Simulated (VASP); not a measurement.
Crystal: YF3.

```
Y F
1.0
     6.38818    0.00000    0.00000
     0.00000    6.85620    0.00000
     0.00000    0.00000    4.35540
Y F
4 12
Direct
  0.63083 0.75000 0.93670
  0.86917 0.25000 0.43670
  0.13083 0.75000 0.56330
  0.36917 0.25000 0.06330
  0.16554 0.43706 0.38136
  0.33446 0.56294 0.88136
  0.66554 0.06294 0.11864
  0.83446 0.93706 0.61864
  0.52183 0.25000 0.58598
  0.97817 0.75000 0.08598
  0.02183 0.25000 0.91402
  0.47817 0.75000 0.41402
  0.16554 0.06294 0.38136
  0.33446 0.93706 0.88136
  0.66554 0.43706 0.11864
  0.83446 0.56294 0.61864
```

The cell is a database's computed one.

Base run:

```yaml
Program: VASP 6.6.1
Functional: r2SCAN
Potentials_or_basis: VASP PAW PBE potentials, release 64 (Y_sv, F)
Cutoff: 520 eV
k_mesh: 3 × 3 × 5
Occupations: fermi-dirac, width 0.02 eV
Spin: no spin polarisation
```

Its results: band gap on the k mesh 8.71 eV, indirect (least direct gap 8.72 eV); pressure 0.2 GPa; largest force 0.017 eV/Å.

Problem. The run is repeated on the same cell with these changes: functional from r2SCAN to PBE; further incar settings from LREAL = Auto; ALGO = Normal; EDIFF = 1e-08; NBANDS = 78 to LREAL = Auto; ALGO = Fast; EDIFF = 1e-08; NBANDS = 78. What comes out?

Solution. Band gap on the k mesh 7.93 eV, indirect (least direct gap 7.94 eV); pressure 4.0 GPa; largest force 0.031 eV/Å.

Caveats: an odd mesh through Γ misses points on the zone boundary, where band edges often lie; the PAW data sets were made with another functional, which shifts forces and pressure a little (some runs).

Timing: of two timed runs behind this (inputs of 16 atoms), the shorter took 13 min of wall time and the longer 19 min, on one MPI rank of Intel Xeon Platinum 8488C (Sapphire Rapids). Launch command: `mpirun -np 1 vasp_std > vasp.out`. The hosts were shared, so the times are rough.
